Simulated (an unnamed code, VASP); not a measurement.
## TiSi2: VASP beside the unnamed code

```
CELL_PARAMETERS angstrom
0.00000 4.11752 4.26290
2.38951 0.00000 4.26290
2.38951 4.11752 0.00000
ATOMIC_POSITIONS crystal
Ti 0.75000 0.75000 0.75000
Ti 0.50000 0.50000 0.50000
Si 0.41257 0.08743 0.41257
Si 0.08743 0.41257 0.08743
Si 0.16257 0.83743 0.16257
Si 0.83743 0.16257 0.83743
```

The cell is a database's computed one.

Alike in both runs: task relaxation of cell and atoms; functional PBE; k mesh 5 × 5 × 5; occupations fermi-dirac, width 0.05 eV; no spin polarisation.

|  | VASP | unnamed code |
| --- | --- | --- |
| version | VASP 6.6.1 | unnamed code |
| potentials or method | VASP PAW PBE potentials, release 64 (Ti_sv, Si) | unnamed-code PAW |
| plane-wave cutoff (eV) | 600 | 420 |
| valence electrons in the cell | 40 | 40 |

```tsv
	VASP	unnamed code	unnamed code less VASP
gap on the k mesh at the Fermi level, each at its own relaxed structure (eV)	none	none	-
relaxed volume (Å³/atom)	14.16	14.17	+0.008
relaxed cell length with the largest relative difference (Å)	4.770	4.771	+0.0014
energy change over the relaxation (meV/atom)	-2	-2	-0.1
```

A gap of «none» marks a metal or a gap that the smearing closes.

Caveats: the plane-wave basis is chosen anew once the cell has moved, so the energies of steps on either side of that aren't comparable (unnamed code).

How long it took:

|  | VASP | unnamed code |
| --- | --- | --- |
| wall time | not given | 12 s |
| run on | 1 core | 2 threads |
| processor | Intel Xeon 6975P-C (Granite Rapids) | Arm Neoverse V2 |
| launch command | `mpirun -np 1 vasp_std > vasp.out` | `dft run input.yaml --threads 2 --pin off --max-ram 5632MiB --backend cpu --events-out ev --progress --plain --runs-dir out` |

Each time is that of a single run on a shared host, so it is rough. The unnamed code's time covers its whole relaxation, of 6 steps. The unnamed code was a development build. These times show the scale of the cost.
